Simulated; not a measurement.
**MgSi under changes of volume**

One of the cells (17.355 Å³/atom); the others are scaled copies at fixed shape and fractional positions:

```
Si Mg
1.0
     2.90839    0.00000    0.00000
     0.00000    2.90839    0.00000
     0.00000    0.00000    4.10343
Si Mg
1 1
Cartesian
  1.4542 1.4542 2.0517
  0.0000 0.0000 0.0000
```

The cell comes from a database or a generator and needn't be the stable form of this composition.

- Program: an electronic-structure code
- Functional: PBE
- Potentials or basis: all-electron LAPW, scalar-relativistic
- Cutoff: 154 eV (chosen from the basis error)
- Basis error allowed: 0.0005 eV/atom
- k mesh: 9 × 9 × 7
- Occupations: fermi-dirac, width 0.05 eV
- Spin: no spin polarisation

```csv
volume (Å³/atom),energy over the lowest point (meV/atom),pressure (GPa)
16.314,13.65,4.4
16.661,5.87,2.8
17.008,?,?
17.355,0.00,0.0
17.702,1.30,-1.2
18.049,5.06,-2.2
18.396,11.02,-3.2
```

Question: What does the run at 17.008 Å³/atom give?

Answer: Energy over the lowest point 1.42 meV/atom; pressure 1.3 GPa.

Worked out: A Birch-Murnaghan fit of order 3 (a polynomial in V^(-2/3)) to the other rows has its minimum at 17.36 Å³/atom with B0 = V·E''(V) = 63 GPa and B' = 4.1 at fixed shape and positions, which overstates the stiffness. It gives 1.43 meV/atom at 17.008 Å³/atom, against the run's 1.42, and -dE/dV = 1.3 GPa, against 1.3.

Energies are extrapolated to zero smearing.

Time and hardware: 7 timed runs behind this (PBE single point; inputs of 2 atoms) needed 2.5 to 2.7 s of wall time each (median 2.6 s), on one thread of AMD EPYC 9R45 (Zen 5). Launch command: `dft run input.yaml --threads 1 --pin off --max-ram 3072MiB --backend cpu --events-out ev --progress --plain --runs-dir out`. The hosts were shared with other jobs. The program was a development build.
